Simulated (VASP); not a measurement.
Runs of VASP 6.6.1 on RbVF3. The structure is cubic, space group Pm-3m (No. 221). Conventional cell: a = 4.182 Å, b = 4.182 Å, c = 4.182 Å, α = 90.00°, β = 90.00°, γ = 90.00°. Rb (site symmetry m-3m) is surrounded by 12 F at 2.96 Å. V (site symmetry m-3m) is surrounded by 6 F at 2.09 Å. F (site symmetry 4/mmm) has 2 V at 2.09 Å as nearest neighbours. 

```tsv
task	level	potentials or basis	spin	U	cell	k mesh	cutoff (eV)	smearing	optimiser	LDAUTYPE	hund's J	k mesh for the DOS	occupations for the DOS	other keys	gap on the mesh (eV)	pressure (GPa)	moment (μB)
single point	rev-vdW-DF2	VASP PAW PBE potentials, release 64 (Rb_sv, V_sv, F)	collinear, ferromagnetic start	-	atoms moved at random, drawn with an rms of 0.15 Å	7 × 7 × 7	520	fermi-dirac 0.02 eV	-	-	-	-	-	-	0.84	1.6	3.00
relaxation of cell and atoms	revPBE+D3+U	VASP PAW PBE potentials, release 64 (Rb_sv, V_sv, F)	collinear, ferromagnetic start	V d U = 4 eV	relaxed	7 × 7 × 7	600	tetrahedron	vasp	-	-	-	-	-	2.96	-0.1	3.00
density of states	LDA+U	VASP PAW LDA potentials, release 64 (Rb_sv, V_sv, F)	collinear, zero start	V d U = 6.2 eV, J = 1.0 eV	as given	7 × 7 × 7	520	gaussian 0.05 eV	-	1	1	11 × 11 × 11	tetrahedron	-	-	-	0.00
band structure	rSCAN	VASP PAW PBE potentials, release 64 (Rb_sv, V_sv, F)	collinear, random start	-	as given	9 × 9 × 9	520	fermi-dirac 0.05 eV	-	-	-	-	-	k = 9 × 9 × 9	1.97	(a)	3.00
```

Question: Estimate the missing entries.

Answer: (a) -0.6.

Caveats: the PAW data sets were made with another functional, which shifts forces and pressure a little (some runs); an odd mesh through Γ misses points on the zone boundary, where band edges often lie (some runs); tetrahedron occupations give inexact forces and stress in metals (some runs).

A k mesh can miss the band edges, and the runs leave out spin-orbit coupling on Rb.

Runs at the PBE level aren't shown here.

Timing: 4 timed runs behind this (inputs of 5 atoms) took 59 s to 6.2 min of wall time each, on one MPI rank of Intel Xeon 6975P-C (Granite Rapids) or Intel Xeon Platinum 8175M (Skylake/Cascade Lake). For example: rev-vdW-DF2 single point, 3.1 min; rSCAN band structure, 5.3 min; revPBE+D3+U cell relaxation, 6.2 min. The times give a sense of scale, and aren't a controlled comparison. The hosts were shared with other jobs, which can slow a run.
